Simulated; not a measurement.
# CuAu3 (Pm-3m): further runs

Runs on CuAu3. Level: PBEsol. Tasks: relaxation of cell and atoms.

Everything below comes from runs of the program. Logs are shortened: lines on timing, memory, paths and dates and some standing lists are left out, and cuts for length are marked.

### Step 1. Starting point

The structure is cubic, space group Pm-3m (No. 221). Conventional cell: a = 3.980 Å, b = 3.980 Å, c = 3.980 Å, α = 90.00°, β = 90.00°, γ = 90.00°. Around Au (site symmetry 4/mmm) lie 8 Au at 2.81 Å and 4 Cu at 2.81 Å. Cu (site symmetry m-3m) has 12 Au at 2.81 Å as nearest neighbours.

### Step 2. Relaxation of cell and atoms, PBEsol, target pressure 10 GPa, at which the enthalpy is minimised

Input file input.yaml:

```yaml
crystal:
  lattice:
    - [3.98, 0.0, 0.0]
    - [0.0, 3.98, 0.0]
    - [0.0, 0.0, 3.98]
  atoms:
    - { symbol: Au, position: [0.5, 0.5, 0.0] }
    - { symbol: Au, position: [0.5, 0.0, 0.5] }
    - { symbol: Au, position: [0.0, 0.5, 0.5] }
    - { symbol: Cu, position: [0.0, 0.0, 0.0] }
kpoints:
  mp_grid: { grid: [7, 7, 7] }
scf:
  occupations: { method: fermi_dirac, width: 0.05 }
hamiltonian:
  xc: pbesol
  pseudopotentials: { kind: all_electron, lapw: { basis_error: 0.002 } }
output:
  forces: true
  stress: true
relax:
  f_tol: 0.005
  max_steps: 60
  cell: { p_target: 10 }
```

Potentials or basis: all-electron LAPW, scalar-relativistic.

Launch:

```sh
$ dft run input.yaml --threads 2 --pin off --max-ram 8192MiB --backend cpu --events-out ev --progress --plain --runs-dir out
```

Log:

```text
Warning: RAYON_NUM_THREADS=2 ignored (pool sized by the plan → 2); use --threads N
The last accepted step is kept in <dir> (removed where the run ends without a failure and the disk answers)
LAPW: plane waves up to 8.287 Å⁻¹, error target 2.0e-3 eV per atom; small_component_spin mean_spin; Cu in spheres of 1.365 Å, 19 of its electrons in bands, Dirac shells []; Au in spheres of 1.365 Å, 43 of its electrons in bands, Dirac shells [] (how accurate: hamiltonian.pseudopotentials.lapw.basis_error, Limitations)
Engine: dft, aarch64-unknown-linux-gnu
Pseudopotentials: kind: all_electron
Pseudopotential: Au, LAPW, valence charge 43, lapw/all_electron/scalar/gaussian/Au, Koelling and Harmon's equation, gaussian nucleus
Pseudopotential: Cu, LAPW, valence charge 19, lapw/all_electron/scalar/gaussian/Cu, Koelling and Harmon's equation, gaussian nucleus
Functional definition: PBEsol
  exchange = pbesol_x
  correlation = pbesol_c
Crystal: 4 atoms, lattice volume = 63.045 Å³
Basis set: ecut = 261.6669939849066 eV, 619 PW (Γ), exchange–correlation at level 2
Bands: 89, of which v1, the nominal top of the filled ones, is band 74 counted from 1 (73 counted from 0)
Symmetry: 48 space group operations
Space group: Pm-3m (ITA 221), of the structure as read, at distance tolerance 4.0e-5 Å
k-points: 20 of 343
Non-local potential: Au, projectors of the file, none
Non-local potential: Cu, projectors of the file, none
Initial density: superposition of atomic densities (chi_scale 0.1, normalization cell, long waves kept (reshape's long-wave potential 0.00 eV rms))
Initial wavefunctions: plane waves of lowest kinetic energy (no species holds an atomic orbital)
Functional: x = pbesol(κ = 0.804, μ = 0.12345679012345678), c = pbesol(β = 0.046)
iter 1 solved again at ethr=3.10e-4 eV; its pass at ethr=1.00e-1 eV (dr2=4.59e-1 eV) is discarded
SCF iter   1: F=—  HF=-1596247.640201 eV  |F-HF|=—  |Δ(HF+E_count)|=         —  Δρ=3.42e-2  dr2=4.60e-1  ethr=3.10e-4  ⟨swp⟩=2.8  Hψ=11031  notcnv=0
preconditioner: auto → LDOS  [metal: Δε(μ)=0.079 eV  Ē_g=14.008 eV  σ=0.050 eV  W_gap=0.35  n_scr=26 (ndim 8)  ℏωp=31.0 eV  f_vac=0.029  D(μ)=1.55/eV (n_scr^D=6)  β→1.0]
SCF iter   2: F=—  HF=-1596249.460722 eV  |F-HF|=—  |Δ(HF+E_count)|=    1.82e0  Δρ=1.75e-2  dr2=2.10e-1  ethr=3.10e-4  ⟨swp⟩=3.0  Hψ=5938  notcnv=0
preconditioner: auto → Kerker (q_TF=auto, 3.145 Å⁻¹)  [metal: Δε(μ)=0.071 eV  Ē_g=15.531 eV  σ=0.050 eV  W_gap=0.34  n_scr=26 (ndim 8)  ℏωp=31.0 eV  f_vac=0.008  D(μ)=1.58/eV (n_scr^D=6)  β→0.5]
SCF iter   3: F=—  HF=-1596246.171333 eV  |F-HF|=—  |Δ(HF+E_count)|=    3.29e0  Δρ=4.61e-3  dr2=2.25e-2  ethr=1.42e-4  ⟨swp⟩=3.0  Hψ=5434  notcnv=0
SCF iter   4: F=—  HF=-1596246.025570 eV  |F-HF|=—  |Δ(HF+E_count)|=   1.46e-1  Δρ=5.04e-3  dr2=1.43e-2  ethr=1.52e-5  ⟨swp⟩=2.3  Hψ=5337  notcnv=0
SCF iter   5: F=—  HF=-1596246.027837 eV  |F-HF|=—  |Δ(HF+E_count)|=   2.27e-3  Δρ=3.76e-3  dr2=1.59e-2  ethr=9.68e-6  ⟨swp⟩=2.0  Hψ=5027  notcnv=0
SCF iter   6: F=—  HF=-1596246.023710 eV  |F-HF|=—  |Δ(HF+E_count)|=   4.13e-3  Δρ=1.65e-3  dr2=2.30e-3  ethr=9.68e-6  ⟨swp⟩=2.0  Hψ=4844  notcnv=0
SCF iter   7: F=—  HF=-1596246.023876 eV  |F-HF|=—  |Δ(HF+E_count)|=   1.65e-4  Δρ=1.00e-3  dr2=8.27e-4  ethr=1.55e-6  ⟨swp⟩=2.0  Hψ=5143  notcnv=0
iter 8 solved again at ethr=3.99e-8 eV; its pass at ethr=5.59e-7 eV (dr2=5.91e-5 eV) is discarded
SCF iter   8: F=—  HF=-1596246.023672 eV  |F-HF|=—  |Δ(HF+E_count)|=   2.03e-4  Δρ=3.00e-4  dr2=5.90e-5  ethr=3.99e-8  ⟨swp⟩=2.0  Hψ=8766  notcnv=0
SCF iter   9: F=—  HF=-1596246.023657 eV  |F-HF|=—  |Δ(HF+E_count)|=   1.51e-5  Δρ=1.15e-4  dr2=2.06e-5  ethr=3.99e-8  ⟨swp⟩=2.0  Hψ=5143  notcnv=0
SCF iter  10: F=—  HF=-1596246.023650 eV  |F-HF|=—  |Δ(HF+E_count)|=   7.03e-6  Δρ=4.53e-5  dr2=3.76e-6  ethr=1.39e-8  ⟨swp⟩=2.0  Hψ=5143  notcnv=0
SCF iter  11: F=—  HF=-1596246.023649 eV  |F-HF|=—  |Δ(HF+E_count)|=   1.45e-6  Δρ=9.48e-6  dr2=1.56e-7  ethr=2.54e-9  ⟨swp⟩=2.0  Hψ=5143  notcnv=0
SCF iter  12: F=-1596246.023649 eV  HF=-1596246.023649 eV  |F-HF|=4.19e-9  |Δ(HF+E_count)|=   4.17e-8  Δρ=2.41e-6  dr2=3.76e-9  ethr=1.05e-10  ⟨swp⟩=2.0  Hψ=5143  notcnv=0
SCF 1 converged in 12 iterations: F = -1596246.023649 eV  dr2 = 3.76e-9
relax step   1: F+E_penalty+E_count = -1596246.02364851 eV  Δ(F+E_penalty+E_count) = +0.000e0 eV  max|allowed force component| = 2.403e-29 eV/Å  Δτ_max = 0.0000 Å  P = -0.997 GPa  Ω = 63.045 Å³  (12 SCF iters, accepted)
Crystal: 4 atoms, lattice volume = 54.378 Å³
Basis set: ecut = 288.77783435174524 eV, 619 PW (Γ), exchange–correlation at level 2
Initial density: handed on by an earlier stage of this run
Initial wavefunctions: those handed on with the density
iter 1 solved again at ethr=1.27e-5 eV; its pass at ethr=1.00e-1 eV (dr2=1.88e-2 eV) is discarded
SCF iter   1: F=—  HF=-1596245.217239 eV  |F-HF|=—  |Δ(HF+E_count)|=         —  Δρ=3.62e-3  dr2=1.89e-2  ethr=1.27e-5  ⟨swp⟩=4.0  Hψ=9215  notcnv=0
preconditioner: auto → Resta (q_TF=auto, 3.224 Å⁻¹)  ε∞=5.2  [insulator: Δε(μ)=0.191 eV  Ē_g=16.206 eV  σ=0.050 eV  W_gap=0.54  n_scr=26 (ndim 8)  ℏωp=33.4 eV  f_vac=0.000  D(μ)=1.10/eV (n_scr^D=6)  ε∞_Penn≈5.2]
iter 2 solved again at ethr=1.12e-6 eV; its pass at ethr=1.27e-5 eV (dr2=1.66e-3 eV) is discarded
SCF iter   2: F=—  HF=-1596245.220810 eV  |F-HF|=—  |Δ(HF+E_count)|=   3.57e-3  Δρ=1.95e-3  dr2=1.66e-3  ethr=1.12e-6  ⟨swp⟩=2.0  Hψ=8774  notcnv=0
SCF iter   3: F=—  HF=-1596245.207904 eV  |F-HF|=—  |Δ(HF+E_count)|=   1.29e-2  Δρ=1.70e-3  dr2=3.92e-3  ethr=1.12e-6  ⟨swp⟩=2.9  Hψ=5207  notcnv=0
SCF iter   4: F=—  HF=-1596245.206394 eV  |F-HF|=—  |Δ(HF+E_count)|=   1.51e-3  Δρ=8.09e-4  dr2=9.64e-4  ethr=1.12e-6  ⟨swp⟩=2.0  Hψ=5146  notcnv=0
SCF iter   5: F=—  HF=-1596245.206154 eV  |F-HF|=—  |Δ(HF+E_count)|=   2.41e-4  Δρ=2.59e-4  dr2=6.40e-5  ethr=6.52e-7  ⟨swp⟩=2.0  Hψ=5146  notcnv=0
SCF iter   6: F=—  HF=-1596245.206126 eV  |F-HF|=—  |Δ(HF+E_count)|=   2.74e-5  Δρ=5.14e-5  dr2=1.01e-6  ethr=4.33e-8  ⟨swp⟩=2.0  Hψ=5147  notcnv=0
SCF iter   7: F=—  HF=-1596245.206120 eV  |F-HF|=—  |Δ(HF+E_count)|=   5.68e-6  Δρ=3.41e-5  dr2=7.15e-7  ethr=6.84e-10  ⟨swp⟩=2.0  Hψ=5146  notcnv=0
SCF iter   8: F=—  HF=-1596245.206120 eV  |F-HF|=—  |Δ(HF+E_count)|=   8.82e-8  Δρ=1.42e-5  dr2=1.72e-7  ethr=4.83e-10  ⟨swp⟩=2.0  Hψ=5146  notcnv=0
SCF iter   9: F=-1596245.206120 eV  HF=-1596245.206120 eV  |F-HF|=1.16e-9  |Δ(HF+E_count)|=   4.82e-8  Δρ=1.42e-6  dr2=1.36e-9  ethr=1.16e-10  ⟨swp⟩=2.0  Hψ=5146  notcnv=0
SCF 2 converged in 9 iterations: F = -1596245.206120 eV  dr2 = 1.36e-9
relax step   2: F+E_penalty+E_count = -1596245.20612032 eV  Δ(F+E_penalty+E_count) = +8.175e-1 eV  max|allowed force component| = 6.903e-30 eV/Å  Δτ_max = 0.0000 Å  P = +36.817 GPa  Ω = 54.378 Å³  (9 SCF iters, rejected (line search))
Crystal: 4 atoms, lattice volume = 60.253 Å³
Basis set: ecut = 269.6892310895171 eV, 619 PW (Γ), exchange–correlation at level 2
iter 1 solved again at ethr=6.34e-6 eV; its pass at ethr=1.00e-1 eV (dr2=9.38e-3 eV) is discarded
SCF iter   1: F=—  HF=-1596245.974650 eV  |F-HF|=—  |Δ(HF+E_count)|=         —  Δρ=2.35e-3  dr2=9.38e-3  ethr=6.34e-6  ⟨swp⟩=4.2  Hψ=9236  notcnv=0
preconditioner: auto → Kerker (q_TF=auto, 3.169 Å⁻¹)  [metal: Δε(μ)=0.134 eV  Ē_g=15.032 eV  σ=0.050 eV  W_gap=0.48  n_scr=26 (ndim 8)  ℏωp=31.7 eV  f_vac=0.000  D(μ)=1.43/eV (n_scr^D=6)]
iter 2 solved again at ethr=4.72e-7 eV; its pass at ethr=6.34e-6 eV (dr2=6.99e-4 eV) is discarded
SCF iter   2: F=—  HF=-1596245.977736 eV  |F-HF|=—  |Δ(HF+E_count)|=   3.09e-3  Δρ=1.27e-3  dr2=6.98e-4  ethr=4.72e-7  ⟨swp⟩=2.0  Hψ=8768  notcnv=0
preconditioner: auto → Resta (q_TF=auto, 3.169 Å⁻¹)  ε∞=5.4  [insulator: Δε(μ)=0.147 eV  Ē_g=15.086 eV  σ=0.050 eV  W_gap=0.56  n_scr=26 (ndim 8)  ℏωp=31.7 eV  f_vac=0.000  D(μ)=1.54/eV (n_scr^D=6)  ε∞_Penn≈5.4]
SCF iter   3: F=—  HF=-1596245.969966 eV  |F-HF|=—  |Δ(HF+E_count)|=   7.77e-3  Δρ=1.08e-3  dr2=1.89e-3  ethr=4.72e-7  ⟨swp⟩=3.0  Hψ=5219  notcnv=0
SCF iter   4: F=—  HF=-1596245.969021 eV  |F-HF|=—  |Δ(HF+E_count)|=   9.45e-4  Δρ=6.14e-4  dr2=6.94e-4  ethr=4.72e-7  ⟨swp⟩=2.0  Hψ=5144  notcnv=0
SCF iter   5: F=—  HF=-1596245.968837 eV  |F-HF|=—  |Δ(HF+E_count)|=   1.84e-4  Δρ=1.93e-4  dr2=4.88e-5  ethr=4.69e-7  ⟨swp⟩=2.0  Hψ=5093  notcnv=0
SCF iter   6: F=—  HF=-1596245.968820 eV  |F-HF|=—  |Δ(HF+E_count)|=   1.75e-5  Δρ=4.61e-5  dr2=8.05e-7  ethr=3.30e-8  ⟨swp⟩=2.0  Hψ=5146  notcnv=0
SCF iter   7: F=—  HF=-1596245.968811 eV  |F-HF|=—  |Δ(HF+E_count)|=   8.48e-6  Δρ=2.52e-5  dr2=4.57e-7  ethr=5.44e-10  ⟨swp⟩=2.4  Hψ=5159  notcnv=0
SCF iter   8: F=—  HF=-1596245.968811 eV  |F-HF|=—  |Δ(HF+E_count)|=   2.93e-8  Δρ=9.77e-6  dr2=8.92e-8  ethr=3.09e-10  ⟨swp⟩=2.0  Hψ=5144  notcnv=0
SCF iter   9: F=-1596245.968811 eV  HF=-1596245.968811 eV  |F-HF|=2.10e-9  |Δ(HF+E_count)|=   2.21e-8  Δρ=8.15e-7  dr2=5.59e-10  ethr=6.03e-11  ⟨swp⟩=2.0  Hψ=5144  notcnv=0
SCF 3 converged in 9 iterations: F = -1596245.968811 eV  dr2 = 5.59e-10
relax step   3: F+E_penalty+E_count = -1596245.96881113 eV  Δ(F+E_penalty+E_count) = +5.484e-2 eV  max|allowed force component| = 1.510e-31 eV/Å  Δτ_max = 0.0000 Å  P = +7.716 GPa  Ω = 60.253 Å³  (9 SCF iters, accepted)
Crystal: 4 atoms, lattice volume = 59.650 Å³
Basis set: ecut = 271.50364694877135 eV, 619 PW (Γ), exchange–correlation at level 2
iter 1 solved again at ethr=6.51e-8 eV; its pass at ethr=1.00e-1 eV (dr2=9.63e-5 eV) is discarded
SCF iter   1: F=—  HF=-1596245.935647 eV  |F-HF|=—  |Δ(HF+E_count)|=         —  Δρ=2.35e-4  dr2=9.19e-5  ethr=6.51e-8  ⟨swp⟩=4.2  Hψ=9212  notcnv=0
preconditioner: auto → Resta (q_TF=auto, 3.174 Å⁻¹)  ε∞=5.4  [insulator: Δε(μ)=0.161 eV  Ē_g=15.164 eV  σ=0.050 eV  W_gap=0.56  n_scr=26 (ndim 8)  ℏωp=31.9 eV  f_vac=0.000  D(μ)=1.42/eV (n_scr^D=6)  ε∞_Penn≈5.4]
iter 2 solved again at ethr=5.84e-9 eV; its pass at ethr=6.21e-8 eV (dr2=8.65e-6 eV) is discarded
SCF iter   2: F=—  HF=-1596245.935674 eV  |F-HF|=—  |Δ(HF+E_count)|=   2.66e-5  Δρ=1.28e-4  dr2=8.65e-6  ethr=5.84e-9  ⟨swp⟩=2.0  Hψ=8768  notcnv=0
SCF iter   3: F=—  HF=-1596245.935610 eV  |F-HF|=—  |Δ(HF+E_count)|=   6.40e-5  Δρ=9.76e-5  dr2=1.42e-5  ethr=5.84e-9  ⟨swp⟩=2.9  Hψ=5190  notcnv=0
SCF iter   4: F=—  HF=-1596245.935601 eV  |F-HF|=—  |Δ(HF+E_count)|=   8.16e-6  Δρ=4.58e-5  dr2=3.67e-6  ethr=5.84e-9  ⟨swp⟩=2.0  Hψ=5144  notcnv=0
SCF iter   5: F=—  HF=-1596245.935600 eV  |F-HF|=—  |Δ(HF+E_count)|=   8.70e-7  Δρ=1.78e-5  dr2=3.83e-7  ethr=2.48e-9  ⟨swp⟩=2.0  Hψ=5144  notcnv=0
SCF iter   6: F=-1596245.935600 eV  HF=-1596245.935600 eV  |F-HF|=5.84e-8  |Δ(HF+E_count)|=   1.50e-7  Δρ=3.31e-6  dr2=5.43e-9  ethr=2.59e-10  ⟨swp⟩=2.0  Hψ=5146  notcnv=0
SCF 4 converged in 6 iterations: F = -1596245.935600 eV  dr2 = 5.43e-9
relax step   4: F+E_penalty+E_count = -1596245.93560029 eV  Δ(F+E_penalty+E_count) = +3.321e-2 eV  max|allowed force component| = 4.996e-30 eV/Å  Δτ_max = 0.0000 Å  P = +9.956 GPa  Ω = 59.650 Å³  (6 SCF iters, accepted)
iter 1 solved again at ethr=1.00e-12 eV; its pass at ethr=1.00e-1 eV (dr2=1.30e-9 eV) is discarded
SCF iter   1: F=—  HF=-1596245.935597 eV  |F-HF|=—  |Δ(HF+E_count)|=         —  Δρ=1.36e-6  dr2=6.52e-10  ethr=2.33e-11 (applied; sched 1.00e-12)  ⟨swp⟩=7.3  Hψ=11261  notcnv=0
preconditioner: auto → Resta (q_TF=auto, 3.174 Å⁻¹)  ε∞=5.4  [insulator: Δε(μ)=0.161 eV  Ē_g=15.162 eV  σ=0.050 eV  W_gap=0.56  n_scr=26 (ndim 8)  ℏωp=31.9 eV  f_vac=0.000  D(μ)=1.42/eV (n_scr^D=6)  ε∞_Penn≈5.4]
SCF iter   2: F=—  HF=-1596245.935598 eV  |F-HF|=—  |Δ(HF+E_count)|=   1.60e-7  Δρ=4.55e-6  dr2=2.64e-8  ethr=1.71e-11 (applied; sched 1.00e-12)  ⟨swp⟩=2.0  Hψ=5144  notcnv=0
SCF iter   3: F=-1596245.935597 eV  HF=-1596245.935597 eV  |F-HF|=2.40e-8  |Δ(HF+E_count)|=   1.82e-8  Δρ=8.92e-7  dr2=6.04e-10  ethr=1.71e-11 (applied; sched 1.00e-12)  ⟨swp⟩=2.0  Hψ=5144  notcnv=0
SCF 5 converged in 3 iterations: F = -1596245.935597 eV  dr2 = 6.04e-10
relax step   5: F+E_penalty+E_count = -1596245.93559748 eV  Δ(F+E_penalty+E_count) = +2.815e-6 eV  max|allowed force component| = 5.226e-30 eV/Å  Δτ_max = 0.0000 Å  P = +9.956 GPa  Ω = 59.650 Å³  stress off target by 4.42e-2 GPa  SCF on the basis re-selected at this cell (its energy is not comparable with the rows above)  (3 SCF iters)
basis re-selected at this cell: Δ(F+E_penalty+E_count) = +2.815e-6 eV, ΔP = +0.000 GPa vs the last step (what re-selecting the basis moved, after the strain that the cell walked since its last selection, with what the two solves' SCF thresholds leave and, on support functions, any second-order correction that the steps lacked; it is no measure of the basis error at this ecutwfc). This SCF's stress stands 4.42e-2 GPa from its target on what of the cell is left free (relax.cell.stress_tol is 5.00e-2 GPa) and its largest allowed force component is 5.23e-30 eV/Å (relax.f_tol is 5.00e-3 eV/Å): within both
SCF converged after 3 iterations
Free energy (F): -1596245.935597 eV
Harris-Foulkes:  -1596245.935597 eV  (|F-HF|=2.40e-8)
Internal energy: -1596245.924222 eV  (E = F + TS)
E sigma→0 (E₀):  -1596245.929910 eV
Entropy (-TS):   -0.011375 eV (-2.844 meV/atom)
Fermi energy:    25.183858 eV
--- Per-component energies (eV) ---
  E_band       = -11775.856999
  E_kinetic    = 1813685.310790
  E_xc         = -31120.756524
  E_electrostatic = -3378810.478488  (all electrons and nuclei)
  E_smearing   = -0.011375  (= −TS)
  E_closure    = 0.000000  (closes the sum)
  E_atoms      = -1596229.825346  (free atoms, spherical and without spin; not in F)
  Σ components = -1596245.935597   (vs F -1596245.935597, Δ=0.00e0)
  Basis errors (estimates in eV, not in F): energy 4.2e-4 per atom: plane waves 3.8e-4 (2.0e-4 summed), levels above the bands 9.2e-151, relativity 1.2e-7, radial functions 3.3e-5, core shells 1.5e-7; eigenvalues (radial functions only) 3.6e-6; not estimated: angular momenta, meshes, grids; target (lapw.basis_error) 2.0e-3; muffin-tin radii Cu 1.340 Å, Au 1.340 Å
--- Forces (eV/Å), atoms counted from 1 ---
  atom   1  Au     0.00000000     0.00000000    -0.00000000
  atom   2  Au     0.00000000     0.00000000     0.00000000
  atom   3  Au    -0.00000000    -0.00000000     0.00000000
  atom   4  Cu     0.00000000     0.00000000    -0.00000000
  max |Σ_I F_I| component: 6.31e-30 eV/Å
--- Stress (GPa, compression-positive) ---
        9.955812      -0.000000      -0.000000
       -0.000000       9.955812      -0.000000
       -0.000000      -0.000000       9.955812
  P = ⅓ Tr σ = 9.9558 GPa (99.558 kbar)
--- Relaxed structure (4 steps of the walk, 3 accepted, 1 SCFs on fresh bases) ---
  F+E_penalty+E_count = -1596245.93559748 eV   max|allowed force component| = 5.226e-30 eV/Å   (the final SCF, on the basis selected at the relaxed cell)
  cell:  # Å, volume = 59.6498 Å³
    - [3.9072366045002034, 6.941372507895663e-34, 3.209883240645393e-35]
    - [1.8055593228630336e-34, 3.9072366045002034, 0.0]
    - [-2.246918268451775e-34, 0.0, 3.9072366045002034]
  atoms:
    - { symbol: Au, position: [0.49999999999999994, 0.49999999999999994, -2.064042547368698e-48] }
    - { symbol: Au, position: [0.49999999999999994, -3.3142282405143226e-49, 0.49999999999999994] }
    - { symbol: Au, position: [8.33902589548765e-49, 0.49999999999999994, 0.49999999999999994] }
    - { symbol: Cu, position: [2.3753133075151003e-47, 5.7305508022077214e-49, 6.876660962649267e-49] }
```

Run time: 66 s. Hardware: 2 threads of Arm Neoverse V2, shared host; peak memory 0.5 GiB.

What came out:

```
Free energy                                            : -1596245.9356 eV
Relaxed volume                                         : 14.91 Å³/atom
Relaxed cell                                           : a = 3.907 Å, b = 3.907 Å, c = 3.907 Å, α = 90.00°, β = 90.00°, γ = 90.00°
Space group after relaxing (to 0.05 Å)                 : Pm-3m (No. 221)
Energy change on relaxing (the enthalpy is what falls) : +22.0 meV/atom
Ionic steps                                            : 4
Pressure after relaxing                                : 10.0 GPa
```

Step by step:
| step | energy change (eV) | largest force (eV/Å) | volume (Å³) |
| --- | --- | --- | --- |
| 1 | 0.0000 | 0.0000 | 63.04 |
| 2 | 0.0548 | 0.0000 | 60.25 |
| 3 | 0.0880 | 0.0000 | 59.65 |
| 4 | 0.0881 | 0.0000 | 59.65 |

Final structure:
```
Au Cu
1.0
     3.90724    0.00000    0.00000
     0.00000    3.90724    0.00000
     0.00000    0.00000    3.90724
Au Cu
3 1
Cartesian
  1.9536 1.9536 0.0000
  1.9536 0.0000 1.9536
  0.0000 1.9536 1.9536
  0.0000 0.0000 0.0000
```

Spin-orbit coupling is left out, which matters for the levels of Au.

[end of part 1 of 2]
